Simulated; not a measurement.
A first try at a scan of one input key of LiAg, space group Pm-3m, using the program through its Python package.

`liag.py`:
```python
"""Editing single keys of the input for LiAg."""

import dft as az
from tabulate import tabulate

config = {
    "functional": "pbesol",
    "cutoff_ev": 470,
    "kmesh": (10, 10, 10),
    "filling": "Fermi-Dirac",
    "width_ev": 0.1,
}

cell = (
    az.Lattice.cubic(3.168)
    .space_group(221)
    .atom("Li", [0.0, 0.0, 0.0])
    .atom("Ag", [0.5, 0.5, 0.5])
)

calculation = (
    cell.calculation()
    .functional(config["functional"])
    .basis(config["cutoff_ev"])
    .kpoints(mesh=config["kmesh"])
    .occupations(config["filling"], width=config["width_ev"])
    .band_table()
)
typed = calculation.input()
row = []
for value in [4, 6, 9]:
    edited = typed.set(az.key.basis.ecutrho_ratio, value)
    summary = az.Session.from_dict(edited).plan().execute().report
    rows.append((value, summary["free_energy_ev"], summary["n_iterations"], len(summary["eigenvalues_ev"][0]) if "eigenvalues_ev" in summary else 0))
print(tabulate(rows, headers=["density ratio", "F eV", "iterations", "bands listed"], floatfmt=".4f", tablefmt="plain"))
```

Running `python liag.py` prints:
```text
Traceback (most recent call last):
  File "liag.py", line 34, in <module>
    rows.append((value, summary["free_energy_ev"], summary["n_iterations"], len(summary["eigenvalues_ev"][0]) if "eigenvalues_ev" in summary else 0))
    ^^^^
NameError: name 'rows' is not defined. Did you mean: 'row'?
```

Find the fault and give the corrected script.

The fault: a variable's name is misspelt. The correction:

```diff
--- before
+++ after
@@ -29,3 +29,3 @@
 typed = calculation.input()
-row = []
+rows = []
 for value in [4, 6, 9]:
```

With that change:

```console
$ python liag.py
  density ratio        F eV    iterations    bands listed
              4  -7725.6206             6              15
              6  -7725.6206             6              15
              9  -7725.6206             6              15
```

Reading the output:
- Total energies depend on the potentials; only differences at equal settings carry meaning. A total without «per atom» is that of the cell as typed.
- The structure is a deposited one; some such entries were measured under pressure or heat, so a shift against it needn't be the functional's error alone.
- The whole script took 4.1 s on 1 thread of Arm Neoverse V2, on a shared host, peak memory 0.38 GiB.
